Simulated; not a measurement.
A crystal relaxed with r2SCAN has space group Pnma (No. 62) and a = 6.806 Å, b = 4.151 Å, c = 7.857 Å.

```tsv
atom	site	x	y	z
Xx	4c	0.7609	0.2500	0.3866
H	4c	0.5282	0.2500	0.6808
H	4c	0.3543	0.7500	0.9291
```

The r2SCAN gap is indirect, 3.29 eV (Γ–X (0.56 of the way from Γ) to k = (0.417, 0.346, 0)), below the direct gap of 3.84 eV at k = (0.417, 0.346, 0). The HSE06 gap is indirect, 3.83 eV (Γ to k = (0.417, 0.346, 0)), below the direct gap of 4.43 eV at Γ–Z (0.60 of the way from Γ). The PBE0 gap is indirect, 4.54 eV (Γ to k = (0.417, 0.346, 0)), below the direct gap of 5.15 eV at Γ–Z (0.60 of the way from Γ). Meshes: r2SCAN 4×6×4, HSE06 2×4×2, PBE0 2×4×2. r2SCAN's ε∞ is 3.9 along x and y, 4.0 along z.

Q: Which element is Xx?
A. Sr
B. Ca
C. Be
D. Ba

A: D. Xx is Ba: a 12-atom cell of BaH2 (Pnma) from a materials database. Around Ba lie 9 H at 2.60–3.00 Å; around H lie 5 Ba at 2.80–3.00 Å; around H lie 4 Ba at 2.60–2.64 Å.

(Simulation; spin polarisation is off.)

Spin-orbit coupling is left out.

Where an edge lies off the special points, it is a point of the mesh or the k point where a search put PBE's edge or least direct gap, reused for the other functionals, whose own edges may lie a little apart.

Coordinates of k points refer to the reciprocal vectors of the primitive cell of the runs.

The meshes of the hybrids are coarse, so their gaps aren't converged to the digits shown.

For a response run the program warns that the ground state's bands aren't all converged, so ε∞ carries an extra error.

Time and hardware: 7 timed runs behind this (inputs of 12 atoms) took 5.5 to 35 s of wall time each (median 16 s), on one NVIDIA H100 GPU, with 2 threads of AMD EPYC 7R13 (Zen 3). Of these: PBE band structure, 5.5 s; r2SCAN single point, 7.3 s; PBE relaxation, 14 s; r2SCAN relaxation, 16 s; PBE0 single point, 29 s; HSE06 single point, 31 s. The times give a sense of scale, and aren't a controlled comparison. The hosts were shared with other jobs. The program was a development build.
